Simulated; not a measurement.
## Fe (Fmmm): energy against the cell's spin moment

The geometry is a structure from the Materials Project, held fixed and not relaxed.

Functional, mesh and filling: LDA, 13×13×9 k mesh, Fermi–Dirac smearing of 0.08 eV. PAW means the program on its default frozen-core files; LAPW is all-electron LAPW. Site moments are integrated in spheres about the atoms, whose radii differ between the methods.

The reference run was typed so:

```yaml
crystal:
  lattice:
    - [1.7000753688, -1.7262356591, 0.0]
    - [1.7000753688, 1.7262356591, 0.0]
    - [0.0, 0.0, 3.7097032485]
  atoms:
    - { symbol: Fe, position: [0.5, 0.5, 0.5], spin: -3.0 }
    - { symbol: Fe, position: [0.0, 0.0, 0.0], spin: 3.0 }
magnetization:
  spin_polarized: true
kpoints:
  mp_grid: { grid: [13, 13, 9] }
scf:
  occupations: { method: fermi_dirac, width: 0.08 }
  lower_state_search: "off"
hamiltonian:
  xc: lda
  pseudopotentials: { kind: paw }
output:
  forces: true
  stress: true
  eigenvalues: true
  populations: true
  dos: { projected: true, de: 0.1, e_range: [-8, 5] }
  write_density: true
  write_potential: true
  elf: true
  volumetric_format: npy
```

Command: `dft run input.yaml --threads 1 --pin off --max-ram 3072MiB --backend cpu --events-out ev --progress --plain --runs-dir out`

The input for «total moment held at 1.5 μB» by PAW differs from it in these lines, output keys apart:

```diff
-    - { symbol: Fe, position: [0.5, 0.5, 0.5], spin: -3.0 }
-    - { symbol: Fe, position: [0.0, 0.0, 0.0], spin: 3.0 }
+    - { symbol: Fe, position: [0.5, 0.5, 0.5], spin: -0.65 }
+    - { symbol: Fe, position: [0.0, 0.0, 0.0], spin: 2.15 }
+  initial_magnetization: 1.5
+  spin_locking: { lock_magnetization: hard }
```

The input for «total moment held at 1.5 μB» by LAPW differs from it in these lines, output keys apart:

```diff
-    - { symbol: Fe, position: [0.5, 0.5, 0.5], spin: -3.0 }
-    - { symbol: Fe, position: [0.0, 0.0, 0.0], spin: 3.0 }
+    - { symbol: Fe, position: [0.5, 0.5, 0.5], spin: -0.65 }
+    - { symbol: Fe, position: [0.0, 0.0, 0.0], spin: 2.15 }
+  initial_magnetization: 1.5
+  spin_locking: { lock_magnetization: hard }
-  pseudopotentials: { kind: paw }
+  pseudopotentials: { kind: all_electron, lapw: { basis_error: 0.0005 } }
```

Each run fixes M = N↑ − N↓ with two Fermi levels; the holding field B = (E_F↑ − E_F↓)/2μB is the slope of the free energy against M over μB. Energies count from each method's free run. The held moment starts on the atoms that carry the free run's moments.

Does the cell keep a net moment when the moments are free, and how does its energy change with a held moment?

The free run has no net moment (M = 0.00 μB, site moments up to 1.39 μB). 
| M (μB/cell) | ΔF PAW (meV/cell) | ΔF LAPW (meV/cell) | B, PAW (T) | largest site moment, PAW (μB) | pressure, PAW (GPa) |
| --- | --- | --- | --- | --- | --- |
| 0.00 | 0.0 | 0.0 | – | 1.39 | -22.3 |
| 0.20 | +3.2 | +3.2 | +537 | 1.48 | -22.3 |
| 0.40 | +12.2 | +12.2 | +1008 | 1.56 | -22.3 |
| 0.70 | +35.2 | +35.2 | +1606 | 1.64 | -22.6 |
| 1.00 | +65.4 | – | +1801 | 1.64 | -23.6 |
| 1.50 | +112.3 | +112.9 | +1151 | 1.42 | -25.8 |
| 2.00 | +126.2 | – | +372 | 1.00 | -25.4 |
| 2.80 | +155.5 | – | +878 | 1.40 | -19.8 |

Does the curve hint at itinerant metamagnetism?

Yes: the holding field falls while M rises, so F(M) has a region of negative curvature, and a field would make the moment jump across it.

The PAW files were made with PBE; the program remakes their cores once for the run's functional and then keeps them frozen. The runs typed with the search for lower states off end where their start leads. These are results for the start and cell typed. The real compound can order otherwise, in a larger cell, or not at all, since semilocal functionals at zero temperature often overstate magnetism.

Run times: 16 timed runs behind this (inputs of 2 atoms) took 7.9 s to 4.3 min of wall time each (median 37 s), on one thread of Arm Neoverse V1. The hosts were shared, so the times are rough. The program was a development build.
